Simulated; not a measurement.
# CuO (Tenorite) (C2/c): settings compared

The runs below take CuO (Tenorite) through single point, relaxation of cell and atoms, with RPBE, LDA.

All numbers are computed with an electronic-structure code; they aren't measurements. Logs are shortened: lines on timing, memory, paths and dates and some standing lists are left out, and cuts for length are marked.

### 1 Starting point

It takes space group C2/c (No. 15, monoclinic). Conventional cell: a = 4.684 Å, b = 3.423 Å, c = 5.129 Å, α = 90.00°, β = 99.54°, γ = 90.00°. Cu (site symmetry -1) has 4 O at 1.95 to 1.96 Å as nearest neighbours. Around O (site symmetry 2) lie 4 Cu at 1.95 to 1.96 Å.

### 2 Single point, RPBE

Input file input.yaml:

```yaml
crystal:
  lattice:
    - [2.34185, -1.7113, 0.0]
    - [2.34185, 1.7113, 0.0]
    - [-0.8500274268, 0.0, 5.0578693947]
  atoms:
    - { symbol: Cu, position: [0.5, 0.0, 0.5] }
    - { symbol: Cu, position: [0.0, 0.5, 0.0] }
    - { symbol: O, position: [0.4184, 0.5816, 0.75] }
    - { symbol: O, position: [0.5816, 0.4184, 0.25] }
hamiltonian:
  xc: rpbe
  pseudopotentials: { kind: paw }
kpoints:
  mp_grid: { grid: [10, 10, 5] }
scf:
  occupations: { method: gaussian, width: 0.1 }
output:
  forces: true
  stress: true
  eigenvalues: true
```

Potentials or basis: built-in PAW.

Launch:

```sh
$ dft run input.yaml --threads 2 --pin off --max-ram 5632MiB --backend cpu --events-out ev --progress --plain --runs-dir out
```

Standard output:

```text
Warning: RAYON_NUM_THREADS=2 ignored (pool sized by the plan → 2); use --threads N
Engine: dft, x86_64-unknown-linux-gnu
Pseudopotentials: kind: paw
Pseudopotential: Cu, paw, valence charge 19, recommended cutoff 420 eV (normal), Cu.paw
Pseudopotential: O, paw, valence charge 6, recommended cutoff 420 eV (normal), O.paw
Functional definition: RPBE
  parameter kappa = 0.804
  parameter beta = 0.06672455060314922
  exchange = rpbe_x(kappa = kappa, mu = beta*pi^2/3)
  correlation = pbe_c(beta = beta)
Crystal: 4 atoms, lattice volume = 40.540 Å³
Basis set: ecut = 420 eV, 787 PW (Γ), exchange–correlation on 40×40×72 points (8 copies of the dense FFT grid, shifted against one another)
Bands: 30, of which v1, the nominal top of the filled ones, is band 25 counted from 1 (24 counted from 0)
Symmetry: 4 space group operations
Space group: C2/c (ITA 15), of the structure as read, at distance tolerance 3.4e-5 Å
k-points: 141 of 500
Non-local potential: Cu, projectors of the file, l = 0: 3, l = 1: 2, l = 2: 3, l = 3: 1
Non-local potential: O, projectors of the file, l = 0: 2, l = 1: 2, l = 2: 1
PAW form: soft (Blöchl's): semilocal exchange-correlation on the pseudo side does not see the compensation charge
PAW frozen core: Cu, regenerated for the run's functional, and the local potential with it (the file was generated under x = pbe(κ = 0.804, μ = 0.2195149727645171), c = pbe(β = 0.06672455060314922))
PAW frozen core: O, regenerated for the run's functional, and the local potential with it (the file was generated under x = pbe(κ = 0.804, μ = 0.2195149727645171), c = pbe(β = 0.06672455060314922))
PAW one-centre angular grid: Cu, 590 points (default); XC on 64 Gauss nodes
PAW one-centre angular grid: O, 110 points (default); XC on 64 Gauss nodes
Initial density: superposition of atomic densities (neutral atoms: chi_scale 0, normalization atom), corrected by the library's trained network
Initial wavefunctions: pseudopotential atomic-orbital guess
Functional: x = rpbe, c = pbe(β = 0.06672455060314922)
SCF iter   1: F=—  HF=-14396.156988 eV  |F-HF|=—  |Δ(HF+E_count)|=         —  Δρ=9.09e-3  dr2=1.55e-2  ethr=1.77e-3  ⟨swp⟩=5.1  Hψ=14462  notcnv=0
preconditioner: auto → Kerker (q_TF=auto, 2.825 Å⁻¹)  [metal: Δε(μ)=0.014 eV  Ē_g=11.349 eV  σ=0.100 eV  W_gap=0.08  n_scr=20 (ndim 8)  ℏωp=34.0 eV  f_vac=0.000  D(μ)=2.43/eV (n_scr^D=26)]
SCF iter   2: F=—  HF=-14396.153668 eV  |F-HF|=—  |Δ(HF+E_count)|=   3.32e-3  Δρ=2.97e-3  dr2=2.06e-3  ethr=3.10e-5  ⟨swp⟩=2.0  Hψ=7500  notcnv=0
SCF iter   3: F=—  HF=-14396.153361 eV  |F-HF|=—  |Δ(HF+E_count)|=   3.07e-4  Δρ=1.68e-3  dr2=8.65e-4  ethr=4.12e-6  ⟨swp⟩=1.0  Hψ=4180  notcnv=0
SCF iter   4: F=—  HF=-14396.153210 eV  |F-HF|=—  |Δ(HF+E_count)|=   1.52e-4  Δρ=4.14e-4  dr2=7.79e-5  ethr=1.73e-6  ⟨swp⟩=2.2  Hψ=6569  notcnv=0
SCF iter   5: F=—  HF=-14396.153245 eV  |F-HF|=—  |Δ(HF+E_count)|=   3.51e-5  Δρ=1.51e-4  dr2=8.49e-6  ethr=1.56e-7  ⟨swp⟩=2.2  Hψ=6364  notcnv=0
SCF iter   6: F=—  HF=-14396.153249 eV  |F-HF|=—  |Δ(HF+E_count)|=   4.23e-6  Δρ=2.89e-5  dr2=2.60e-7  ethr=1.70e-8  ⟨swp⟩=2.0  Hψ=6479  notcnv=0
SCF iter   7: F=—  HF=-14396.153250 eV  |F-HF|=—  |Δ(HF+E_count)|=   3.94e-7  Δρ=1.82e-5  dr2=1.26e-7  ethr=2.00e-10  ⟨swp⟩=5.7  Hψ=17756  notcnv=0
SCF iter   8: F=-14396.153250 eV  HF=-14396.153250 eV  |F-HF|=9.65e-9  |Δ(HF+E_count)|=   5.77e-8  Δρ=4.96e-6  dr2=9.70e-9  ethr=2.00e-10  ⟨swp⟩=4.8  Hψ=16057  notcnv=0
SCF 1 converged in 8 iterations: F = -14396.153250 eV  dr2 = 9.70e-9
SCF converged after 8 iterations
Free energy (F): -14396.153250 eV
Harris-Foulkes:  -14396.153250 eV  (|F-HF|=9.65e-9)
Internal energy: -14396.141013 eV  (E = F + TS)
E sigma→0 (E₀):  -14396.147132 eV
Entropy (-TS):   -0.012236 eV (-3.059 meV/atom)
Fermi energy:    12.426625 eV
--- Per-component energies (eV) ---
  E_band       = -847.399060
  E_kinetic    = 943.831100
  E_local      = -9666.077206  (includes V_loc(G=0)·N_el)
  E_nonlocal   = 877.725364
  E_hartree    = 4191.651910
  E_xc         = -324.819766
  E_vxc        = -416.084389  (∫ρ·V_xc dr)
  E_paw        = -3654.003728  (= ΣΔE_a)
  E_vpaw       = -970.094365  (= ΣTr[D̂ρ^β])
  E_aug_tail   = 0.005571  (compensation charges beyond the density's cutoff)
  E_ewald      = -6764.327933
  E_core_change = -0.126325  (= ΣΔE_core)
  E_smearing   = -0.012236  (= −TS)
  E_closure    = -0.000000  (closes the sum)
  Σ components = -14396.153250   (vs F -14396.153250, Δ=0.00e0)
--- Forces (eV/Å), atoms counted from 1 ---
  atom   1  Cu    -0.00000000     0.00000000     0.00000000
  atom   2  Cu     0.00000000     0.00000000     0.00000000
  atom   3  O     -0.00000000    -0.19126678    -0.00000000
  atom   4  O      0.00000000     0.19126678     0.00000000
  max |Σ_I F_I| component: 2.78e-17 eV/Å
--- Stress (GPa, compression-positive) ---
       11.294707      -0.000000      -1.628004
       -0.000000      11.635097       0.000000
       -1.627989       0.000000      10.976178
  P = ⅓ Tr σ = 11.3020 GPa (113.020 kbar)
--- Band table (eV; the first three rows and the last of 141) ---
  k-point 0: bands = ["-100.3056", "-100.3050", "-57.7629", "-57.7627", "-57.7331", "-57.7246", "-57.3182", "-57.3177", "-7.6514", "-6.3369", "4.2397", "6.8367", "7.2329", "9.1168", "9.2683", "9.2804", "9.3588", "9.4482", "9.7135", "9.8084", "10.0419", "10.2063", "10.2663", "10.7622", "12.6268", "13.3664", "14.1510", "18.4918", "20.6216", "25.8526"]
  k-point 1: bands = ["-100.3056", "-100.3051", "-57.7629", "-57.7627", "-57.7323", "-57.7255", "-57.3182", "-57.3177", "-7.5451", "-6.4872", "4.6172", "6.9177", "7.2624", "8.4937", "8.7628", "8.8178", "9.4704", "9.6502", "9.9064", "9.9205", "10.1392", "10.3253", "10.5067", "10.6581", "12.5958", "13.2115", "14.6850", "17.9271", "21.4649", "25.8913"]
  k-point 2: bands = ["-100.3054", "-100.3052", "-57.7628", "-57.7627", "-57.7302", "-57.7276", "-57.3180", "-57.3179", "-7.2510", "-6.8504", "5.6378", "7.0194", "7.1232", "7.3143", "8.3853", "8.4424", "9.6277", "9.7175", "9.9855", "10.0524", "10.1134", "10.3276", "10.7737", "10.8860", "12.5700", "12.8425", "15.7935", "16.9276", "23.1794", "25.1274"]
  k-point 140: bands = ["-100.3040", "-100.3039", "-57.7760", "-57.7747", "-57.7294", "-57.7276", "-57.3267", "-57.3258", "-6.2717", "-6.1613", "5.5636", "6.0688", "6.7551", "6.8397", "7.2127", "7.6000", "9.5833", "9.8716", "10.1587", "10.1781", "10.6808", "10.6919", "11.0778", "11.1710", "11.7400", "12.3881", "17.1097", "18.2826", "21.1464", "21.8401"]
```

It took 8.8 s on 2 threads of Intel Xeon at 2.50GHz (Skylake/Cascade Lake), shared host; peak memory 0.44 GiB.

What came out:

```
Free energy            : -14396.1532 eV
Pressure               : 11.3 GPa
Largest force          : 0.191 eV/Å
Band gap on the k mesh : none (metal or under the smearing width)
```

Forces in eV/Å, atoms in the order of the input:
```
Cu   0.000  0.000  0.000
Cu   0.000  0.000  0.000
O    0.000 -0.191  0.000
O    0.000  0.191  0.000
```

Stress tensor (GPa, compression positive):
```
11.29  0.00 -1.63
 0.00 11.64  0.00
-1.63  0.00 10.98
```

Levels at points of the mesh, in eV from the Fermi level:
```
             k point  band 22  band 23  band 24  band 25  band 26  band 27  band 28  band 29
  (0.00, 0.00, 0.00)    -2.22    -2.16    -1.66     0.20     0.94     1.72     6.07     8.19
 (0.00, -0.50, 0.00)    -1.61    -1.53    -1.42     0.01     0.25     4.91     6.34     6.98
(-0.50, -0.50, 0.00)    -2.12    -1.66    -1.22    -0.67     1.07     3.38     7.16     8.54
```

Caveat: the pressure holds a Pulay correction of +0.7 GPa for the finite cutoff; the run has no spin polarisation; semilocal functionals often make such compounds metallic where correlation or magnetic order opens a gap, which also shifts bond lengths; the PAW data sets come from PBE, with cores solved anew for the run's functional, which leaves a small shift of forces and pressure. With open d or f shells a metallic result of RPBE can be an artefact of self-interaction; +U or a hybrid may open a gap.

### 3 Relaxation of cell and atoms, LDA

input.yaml, as its differences from that of step 2:

```diff
@@ -11,3 +11,3 @@
 hamiltonian:
-  xc: rpbe
+  xc: lda
   pseudopotentials: { kind: paw }
@@ -20,2 +20,5 @@
   stress: true
-  eigenvalues: true
+relax:
+  f_tol: 0.01
+  max_steps: 40
+  cell: { stress_tol: 0.05 }
```

Potentials or basis: built-in PAW.

Launch:

```sh
$ dft run input.yaml --threads 2 --pin off --max-ram 5632MiB --backend cpu --events-out ev --progress --plain --runs-dir out
```

Run time: 2.1 min. Hardware: 2 threads of Intel Xeon at 2.50GHz (Skylake/Cascade Lake), shared host; peak memory 0.45 GiB.

The run converged. Its results:

- Free energy: -14219.3420 eV
- Relaxed volume: 10.27 Å³/atom
- Relaxed cell: a = 2.854 Å, b = 2.854 Å, c = 5.042 Å, α = 90.02°, β = 90.02°, γ = 89.73°
- Space group after relaxing (to 0.05 Å): P4_2/mmc (No. 131)
- Energy gained by relaxing: 51.4 meV/atom
- Ionic steps: 20
- Pressure after relaxing: 0.0 GPa

The path:
```
step  energy change (eV)  largest force (eV/Å)  volume (Å³)
   1              0.0000                0.4730        40.54
   2             -0.0647                0.3613        39.78
   3             -0.1219                0.0541        39.03
   4             -0.1379                0.0369        39.55
   5             -0.1477                0.0565        40.74
   6             -0.1537                0.0006        40.38
   7             -0.1537                0.0006        40.39
   8             -0.1772                0.0015        40.39
   9             -0.1893                0.0057        40.72
  10             -0.1899                0.0002        40.92
  11             -0.1902                0.0002        40.88
  12             -0.1999                0.0014        40.88
  13             -0.2024                0.0014        41.01
  14             -0.2023                0.0008        41.04
  15             -0.2046                0.0003        41.04
  16             -0.2051                0.0003        41.05
  17             -0.2051                0.0001        41.06
  18             -0.2053                0.0000        41.06
  19             -0.2053                0.0005        41.06
  20             -0.2055                0.0005        41.06
```

Final structure:
```
Cu O
1.0
     2.01661   -2.01333    0.15692
     2.01661    2.01333    0.15692
    -0.39307    0.00000    5.02620
Cu O
2 2
Direct
  0.50000 0.00000 0.50000
  0.00000 0.50000 0.00000
  0.49991 0.50009 0.75000
  0.50009 0.49991 0.25000
```

Caveat: the plane-wave basis is chosen anew once the cell has moved, so the energies of steps on either side of that aren't comparable; the pressure holds a Pulay correction of +0.9 GPa for the finite cutoff; the run has no spin polarisation; the PAW data sets come from PBE, with cores solved anew for the run's functional, which leaves a small shift of forces and pressure.
